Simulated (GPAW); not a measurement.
# CdAu (Pm-3m) in GPAW: convergence with basis set

Aim: find how far basis set must go before the results for CdAu settle, at LDA. This setting moves, with any that are tied to it; all else stays.

All numbers are computed with GPAW 26.7.0; they aren't measurements. Logs are shortened: lines on timing, memory, paths and dates and some standing lists are left out, and cuts for length are marked. The log counts tension as positive stress, the text compression.

## Step 1: Starting point

Symmetry: Pm-3m, No. 221, cubic system. The conventional cell has a = 3.320 Å, b = 3.320 Å, c = 3.320 Å, α = 90.00°, β = 90.00°, γ = 90.00°. Au (site symmetry m-3m) is surrounded by 8 Cd at 2.88 Å. Cd (site symmetry m-3m) is surrounded by 8 Au at 2.88 Å.

## Step 2: With basis set lcao:sz(dzp)

run.py

```python
from ase.dft.bandgap import bandgap
from ase.io import read, write
from gpaw import GPAW

atoms = read('CdAu.xyz')

calc = GPAW(mode='lcao',
            h=0.16,
            basis='sz(dzp)',
            xc='LDA',
            kpts={'size': (8, 8, 8), 'gamma': True},
            occupations={'name': 'fermi-dirac', 'width': 0.05},
            convergence={'density': 1e-05, 'energy': 1e-05},
            maxiter=100,
            txt='gpaw.txt')
atoms.calc = calc
energy = atoms.get_potential_energy()
forces = atoms.get_forces()
calc.write('gs.gpw')
write('result.traj', atoms)
print(f'Energy: {energy:.6f} eV')
print('Forces (eV/A):')
print(forces.round(4))
print('Fermi level:', round(calc.get_fermi_level(), 4), 'eV')
print(f'Gap: {bandgap(calc)[0]:.4f} eV, direct: {bandgap(calc, direct=True)[0]:.4f} eV')
```

CdAu.xyz

```xyz
2
Lattice="3.3200000000 0.0000000000 0.0000000000 0.0000000000 3.3200000000 0.0000000000 0.0000000000 0.0000000000 3.3200000000" Properties=species:S:1:pos:R:3 pbc="T T T"
Au     0.0000000000      0.0000000000      0.0000000000
Cd     1.6600000000      1.6600000000      1.6600000000
```

Potentials or basis: the program's PAW data sets (release 1.2.1) made for this functional, lcao:sz(dzp).

Run with:

```bash
$ OMP_NUM_THREADS=1 python run.py
```

gpaw.txt:

```text
__  _  _
 | _ |_)|_||  |
 |__||  | ||/\| - 26.7.0

Input parameters:
  mode=LCAO(),
  basis={'default': 'sz(dzp)'},
  convergence={'density': 1e-05, 'energy': 1e-05},
  h=0.16,
  kpts=MonkhorstPack(size=(8, 8, 8), gamma=True),
  maxiter=100,
  occupations=Occupations(name='fermi-dirac', width=0.05),
  xc=XC(name='LDA')
   .-------.
  /|       |
 * |       |
 | |  Cd   |
 | .-------.
 |/       /
 Au------*

Atoms  # Å, Bohr magnetons
|   | symbol |        x |        y |        z |    initial magnetic moments |
|---|--------|----------|----------|----------|-----------------------------|
| 0 |     Au | 0.000000 | 0.000000 | 0.000000 | ( 0.0000,  0.0000,  0.0000) |
| 1 |     Cd | 1.660000 | 1.660000 | 1.660000 | ( 0.0000,  0.0000,  0.0000) |

Unit cell  # Å
| periodic |        x |        y |        z |  lengths |    angles |
|----------|----------|----------|----------|----------|-----------|
|      yes | 3.320000 | 0.000000 | 0.000000 | 3.320000 | 90.000000 |
|      yes | 0.000000 | 3.320000 | 0.000000 | 3.320000 | 90.000000 |
|      yes | 0.000000 | 0.000000 | 3.320000 | 3.320000 | 90.000000 |

Number of symmetries: 48
Symmetry operations  # r_c * U_cc + t_c -> r_c
|    | kind |            matrix            |
|----|------|------------------------------|
|  0 |  E   |  1, 0, 0,  0, 1, 0,  0, 0, 1 |
|  1 |  σ   |  1, 0, 0,  0, 1, 0,  0, 0,-1 |
|  2 |  σ   |  1, 0, 0,  0, 0, 1,  0, 1, 0 |
|  3 |  C4  |  1, 0, 0,  0, 0, 1,  0,-1, 0 |
|  4 |  C4  |  1, 0, 0,  0, 0,-1,  0, 1, 0 |
|  5 |  σ   |  1, 0, 0,  0, 0,-1,  0,-1, 0 |
|  6 |  σ   |  1, 0, 0,  0,-1, 0,  0, 0, 1 |
|  7 |  C2  |  1, 0, 0,  0,-1, 0,  0, 0,-1 |
|  8 |  σ   |  0, 1, 0,  1, 0, 0,  0, 0, 1 |
|  9 |  C2  |  0, 1, 0,  1, 0, 0,  0, 0,-1 |
| 10 |  C3  |  0, 1, 0,  0, 0, 1,  1, 0, 0 |
| 11 |  S6  |  0, 1, 0,  0, 0, 1, -1, 0, 0 |
| 12 |  S6  |  0, 1, 0,  0, 0,-1,  1, 0, 0 |
| 13 |  C3  |  0, 1, 0,  0, 0,-1, -1, 0, 0 |
| 14 |  C4  |  0, 1, 0, -1, 0, 0,  0, 0, 1 |
| 15 |  S4  |  0, 1, 0, -1, 0, 0,  0, 0,-1 |
| 16 |  C3  |  0, 0, 1,  1, 0, 0,  0, 1, 0 |
[... 17 lines left out ...]
| 34 |  S6  |  0,-1, 0,  0, 0, 1,  1, 0, 0 |
| 35 |  C3  |  0,-1, 0,  0, 0, 1, -1, 0, 0 |
| 36 |  C3  |  0,-1, 0,  0, 0,-1,  1, 0, 0 |
| 37 |  S6  |  0,-1, 0,  0, 0,-1, -1, 0, 0 |
| 38 |  σ   |  0,-1, 0, -1, 0, 0,  0, 0, 1 |
| 39 |  C2  |  0,-1, 0, -1, 0, 0,  0, 0,-1 |
| 40 |  σ   | -1, 0, 0,  0, 1, 0,  0, 0, 1 |
| 41 |  C2  | -1, 0, 0,  0, 1, 0,  0, 0,-1 |
| 42 |  C2  | -1, 0, 0,  0, 0, 1,  0, 1, 0 |
| 43 |  S4  | -1, 0, 0,  0, 0, 1,  0,-1, 0 |
| 44 |  S4  | -1, 0, 0,  0, 0,-1,  0, 1, 0 |
| 45 |  C2  | -1, 0, 0,  0, 0,-1,  0,-1, 0 |
| 46 |  C2  | -1, 0, 0,  0,-1, 0,  0, 0, 1 |
| 47 |  i   | -1, 0, 0,  0,-1, 0,  0, 0,-1 |

BZ-sampling:
  Number of BZ points: 512
  Number of IBZ points: 35

  Monkhorst-Pack size: [8, 8, 8]
  Monkhorst-Pack shift: [0.0625, 0.0625, 0.0625]

K-points  # in reciprocal-cell coordinates
|     |                                coordinates |     weight |
|-----|--------------------------------------------|------------|
|   0 | (  0.00000000,   0.00000000,   0.00000000) | 0.00195312 |
|   1 | (  0.12500000,   0.00000000,   0.00000000) | 0.01171875 |
|   2 | (  0.12500000,   0.12500000,   0.00000000) | 0.02343750 |
|   3 | (  0.12500000,   0.12500000,   0.12500000) | 0.01562500 |
|   4 | (  0.25000000,   0.00000000,   0.00000000) | 0.01171875 |
|   5 | (  0.25000000,   0.12500000,   0.00000000) | 0.04687500 |
|   6 | (  0.25000000,   0.12500000,   0.12500000) | 0.04687500 |
|   7 | (  0.25000000,   0.25000000,   0.00000000) | 0.02343750 |
|   8 | (  0.25000000,   0.25000000,   0.12500000) | 0.04687500 |
|   9 | (  0.25000000,   0.25000000,   0.25000000) | 0.01562500 |
| ... |                                            |            |
|  34 | (  0.50000000,   0.50000000,   0.50000000) | 0.00195312 |

basis functions: 15
Spin-components: 1 (collinear spins)
Bands:           15
Projectors:      12
Spin-degeneracy: 2
Datatype:        <class 'complex'>

Parallelization:
  kpt:    1
  domain: 1
  band:   1

Density:
  Valence electrons: 23.0
  Components: 1
  Grid points: [20 20 20]
  Charge: 0.0  # |e|

Potential:
  Grid points: [20 20 20]

species:
  Au:
[... 177 lines left out ...]
|   0 | (  0.00000000,   0.00000000,   0.00000000) | 0.00195312 |
|   1 | (  0.12500000,   0.00000000,   0.00000000) | 0.01171875 |
|   2 | (  0.12500000,   0.12500000,   0.00000000) | 0.02343750 |
|   3 | (  0.12500000,   0.12500000,   0.12500000) | 0.01562500 |
|   4 | (  0.25000000,   0.00000000,   0.00000000) | 0.01171875 |
|   5 | (  0.25000000,   0.12500000,   0.00000000) | 0.04687500 |
|   6 | (  0.25000000,   0.12500000,   0.12500000) | 0.04687500 |
|   7 | (  0.25000000,   0.25000000,   0.00000000) | 0.02343750 |
|   8 | (  0.25000000,   0.25000000,   0.12500000) | 0.04687500 |
|   9 | (  0.25000000,   0.25000000,   0.25000000) | 0.01562500 |
| ... |                                            |            |
|  34 | (  0.50000000,   0.50000000,   0.50000000) | 0.00195312 |

basis functions: 15
Spin-components: 1 (collinear spins)
Bands:           15
Projectors:      12
Spin-degeneracy: 2
Datatype:        <class 'complex'>

Parallelization:
  kpt:    1
  domain: 1
  band:   1

Density:
  Valence electrons: 23.0
  Components: 1
  Grid points: [20 20 20]
  Charge: 0.0  # |e|

Potential:
  Grid points: [20 20 20]

species:
  Au:
    name:    Gold
    Z:       79.0
    valence: 11
    core:    68
    charge:  0.0  # [|e|]
    compensation charges:
      type: gauss
      rc: 0.42  # [Å]
      lmax: 2
    cutoffs:
      filter: 2.33  # [Å]
      core: 2.81  # [Å]
    projectors
    | kind |    occ | energy [eV] | rcut [Å] |
    |------|--------|-------------|----------|
    |   6s |  1.000 |      -6.048 |    1.323 |
    |   6p |  0.000 |      -0.888 |    1.323 |
    |   5d | 10.000 |      -7.129 |    1.323 |
    |    s |        |      21.163 |    1.323 |
    |    p |        |      26.323 |    1.323 |
    |    d |        |      20.082 |    1.323 |

    LCAO basis set for Au:
      Name: sz(dzp)
      File: <dir>
      Number of radial functions: 2
      Number of spherical harmonics: 6
        l=0, rc=8.5938 Bohr: 6s-sz confined orbital
        l=2, rc=5.9219 Bohr: 5d-sz confined orbital
      Number of RI-basis functions 0

  Cd:
    name:    Cadmium
    Z:       48.0
    valence: 12
    core:    36
    charge:  0.0  # [|e|]
    compensation charges:
      type: gauss
      rc: 0.38  # [Å]
      lmax: 2
    cutoffs:
      filter: 2.12  # [Å]
      core: 2.62  # [Å]
    projectors
    | kind |    occ | energy [eV] | rcut [Å] |
    |------|--------|-------------|----------|
    |   5s |  2.000 |      -5.950 |    1.191 |
    |   5p |  0.000 |      -1.328 |    1.228 |
    |   4d | 10.000 |     -11.904 |    1.164 |
    |    s |        |      21.261 |    1.191 |
    |    p |        |      25.883 |    1.228 |
    |    d |        |      15.307 |    1.164 |

    LCAO basis set for Cd:
      Name: sz(dzp)
      File: <dir>
      Number of radial functions: 3
      Number of spherical harmonics: 9
        l=0, rc=8.5781 Bohr: 5s-sz confined orbital
        l=1, rc=12.6406 Bohr: 5p-sz confined orbital
        l=2, rc=4.9062 Bohr: 4d-sz confined orbital
      Number of RI-basis functions 0

Reference energy: -668349.539587  # eV

eigensolver:
  <gpaw.new.lcao.eigensolver.LCAOEigensolver object>
density mixing:
  MSR1-Mixer
  Pratt-step length: 0.05
  Maximum mixing coefficient: 0.75
  Old densities: 10
  SVD Regularization: 0.005
  Good broyden scale: 1.0
  Trust region scale: 1.0
  Backstep threshold: 4.0
  History deletion threshold: 6.0
  Fourier metric: weight=20.0, sigma=0.015

occupation numbers:
  Fermi-Dirac:
    width: 0.0500  # eV

FastPoissonSolver using
    Stencil: 6*3+1=19 point O(h^6) finite-difference Laplacian
    FFT axes: [np.int64(0), np.int64(1), np.int64(2)]
    FST axes: []

xc functional:
  name: None
interpolation: tri-quintic # 5. degree polynomial

convergence criteria:
- Maximum integral of absolute [dens]ity change: 1e-05 electrons / valence electron
- Maximum [total energy] change in last 3 cyles: 1e-05 eV / valence electron
- Maximum integral of absolute [eigenst]ate change: 4e-08 eV^2 / valence electron
maximum number of iterations: 100

SCF iterations
|iter     | |      energy | eigst |  dens |
|---------|-|-------------|-------|-------|
|iter:   1| |   -5.547658 |      c|       |
|iter:   2| |   -5.456413 |      c| -1.28 |
|iter:   3| |   -5.082919 |      c| -1.32 |
|iter:   4| |   -5.072114 |      c| -1.95 |
|iter:   5| |   -5.071051 |      c| -2.40 |
|iter:   6| |   -5.071045 |      c| -3.28 |
|iter:   7| |   -5.071044c|      c| -4.09 |
|iter:   8| |   -5.071044c|      c| -4.86 |
|iter:   9| |   -5.071044c|      c| -6.65c|

Converged in 9 steps
Energy contributions relative to reference atoms: (reference = -668349.539587)

Energy contributions:
  Kinetic:          30.220941
  Coulomb:         -25.383382
  Zero:              0.087628
  External:          0.000000
  Xc:               -9.992741
  Entropy:          -0.006981
  Spinorbit:         0.000000
  ----------------------------
  Free energy:      -5.074534
  Extrapolated:     -5.071044

dipole moment: (-11.444420, -11.444420, -11.444420)  # |e|*Ang

Fermi level: 9.410
Eigenvalues  # (at kpt = [0.000, 0.000, 0.000])
| band index |      eig [eV] | occ [0-2] |
|------------|---------------|-----------|
|          0 |        -0.729 |     2.000 |
|        ... |               |           |
|          3 |         1.280 |     2.000 |
|          4 |         1.280 |     2.000 |
|          5 |         1.280 |     2.000 |
|          6 |         4.223 |     2.000 |
|          7 |         4.223 |     2.000 |
|          8 |         5.495 |     2.000 |
|          9 |         5.495 |     2.000 |
|         10 |         5.495 |     2.000 |
|         11 |        14.965 |     0.000 |
|         12 |        14.965 |     0.000 |
|         13 |        14.965 |     0.000 |
|         14 |        17.644 |     0.000 |

No gap
No difference between direct/indirect transitions

Forces  # eV/Ang
|        x |       y |        z |
|----------|---------|----------|
| -0.00000 | 0.00000 | -0.00000 |  # Au   0
|  0.00000 | 0.00000 |  0.00000 |  # Cd   1

# Writing to gs.gpw (mode='')
```

It took 59 s on 1 thread of AMD EPYC 9R45 (Zen 5), shared host; peak memory 0.21 GiB.

What came out:

- Free energy: -5.0745 eV
- Band gap on the k mesh: none (metal or under the smearing width)

## Step 3: With basis set lcao:szp(dzp)

Edit run.py of step 2 so:

```diff
@@ -8,3 +8,3 @@
             h=0.16,
-            basis='sz(dzp)',
+            basis='szp(dzp)',
             xc='LDA',
```

CdAu.xyz is that of step 2.

Potentials or basis: the program's PAW data sets (release 1.2.1) made for this functional, lcao:szp(dzp).

Run with:

```bash
$ OMP_NUM_THREADS=1 python run.py
```

Wall time 1.9 min (1 thread of AMD EPYC 9R45 (Zen 5), shared host); peak memory 0.22 GiB.

What came out:

```
Free energy            : -5.4477 eV
Band gap on the k mesh : none (metal or under the smearing width)
```

## Step 4: With basis set lcao:dz(dzp)

Edit run.py of step 3 so:

```diff
@@ -8,3 +8,3 @@
             h=0.16,
-            basis='szp(dzp)',
+            basis='dz(dzp)',
             xc='LDA',
```

CdAu.xyz is that of step 3.

Potentials or basis: the program's PAW data sets (release 1.2.1) made for this functional, lcao:dz(dzp).

Run with:

```bash
$ OMP_NUM_THREADS=1 python run.py
```

Wall time 89 s (1 thread of AMD EPYC 9R45 (Zen 5), shared host); peak memory 0.22 GiB.

Results:

| Property | Result |
| --- | --- |
| Free energy | -5.7281 eV |
| Band gap on the k mesh | none (metal or under the smearing width) |

## Step 5: With basis set lcao:dzp

Edit run.py of step 4 so:

```diff
@@ -8,3 +8,3 @@
             h=0.16,
-            basis='dz(dzp)',
+            basis='dzp',
             xc='LDA',
```

CdAu.xyz is that of step 4.

Potentials or basis: the program's PAW data sets (release 1.2.1) made for this functional, lcao:dzp.

Run with:

```bash
$ OMP_NUM_THREADS=1 python run.py
```

Run time: 2.5 min. Hardware: 1 thread of AMD EPYC 9R45 (Zen 5), shared host; peak memory 0.23 GiB.

Results (log left out):

* Free energy: -5.8696 eV
* Band gap on the k mesh: none (metal or under the smearing width)

## Step 6: With basis set fd

Edit run.py of step 5 so:

```diff
@@ -6,5 +6,4 @@
 
-calc = GPAW(mode='lcao',
+calc = GPAW(mode='fd',
             h=0.16,
-            basis='dzp',
             xc='LDA',
@@ -12,2 +11,3 @@
             occupations={'name': 'fermi-dirac', 'width': 0.05},
+            nbands=22,
             convergence={'density': 1e-05, 'energy': 1e-05},
```

CdAu.xyz is that of step 5.

Potentials or basis: the program's PAW data sets (release 1.2.1) made for this functional, fd.

Run with:

```bash
$ OMP_NUM_THREADS=1 python run.py
```

Wall time 49 s (1 thread of AMD EPYC 9R45 (Zen 5), shared host); peak memory 0.37 GiB.

It converged, with:

```
Free energy            : -6.5700 eV
Band gap on the k mesh : none (metal or under the smearing width)
```

## Step 7: With basis set pw

Edit run.py of step 6 so:

```diff
@@ -2,3 +2,4 @@
 from ase.io import read, write
-from gpaw import GPAW
+from ase.units import GPa
+from gpaw import GPAW, PW
 
@@ -6,4 +7,3 @@
 
-calc = GPAW(mode='fd',
-            h=0.16,
+calc = GPAW(mode=PW(600),
             xc='LDA',
@@ -18,2 +18,3 @@
 forces = atoms.get_forces()
+stress = atoms.get_stress()
 calc.write('gs.gpw')
@@ -23,2 +24,3 @@
 print(forces.round(4))
+print('Stress (GPa):', (stress / GPa).round(3))
 print('Fermi level:', round(calc.get_fermi_level(), 4), 'eV')
```

CdAu.xyz is that of step 6.

Potentials or basis: the program's PAW data sets (release 1.2.1) made for this functional, pw.

Run with:

```bash
$ OMP_NUM_THREADS=1 python run.py
```

Wall time 5.4 s (1 thread of AMD EPYC 9R45 (Zen 5), shared host); peak memory 0.16 GiB.

It converged, with:

| Property | Result |
| --- | --- |
| Free energy | -6.5143 eV |
| Pressure | -4.0 GPa |
| Band gap on the k mesh | none (metal or under the smearing width) |

## Step 8: The series at a glance

```tsv
basis set	energy less the tightest run, at zero smearing (meV/atom)	SCF cycles	CPU time (s)	peak memory (GiB)
lcao:sz(dzp)	721.02	9	59	0.21
lcao:szp(dzp)	534.03	9	110	0.22
lcao:dz(dzp)	393.27	9	89	0.22
lcao:dzp	322.50	9	150	0.23
fd	-27.85	15	49	0.37
pw	0.00	9	5.4	0.16
```

Not settled before the last step: the energy (to 1 meV/atom). The tightest run that finished is the yardstick and may itself not be fully converged.

Caveats: with these Cu and Au data sets, volumes or pressures lay over 1.5 % or 2 GPa off other programs in two to four cells of ten.
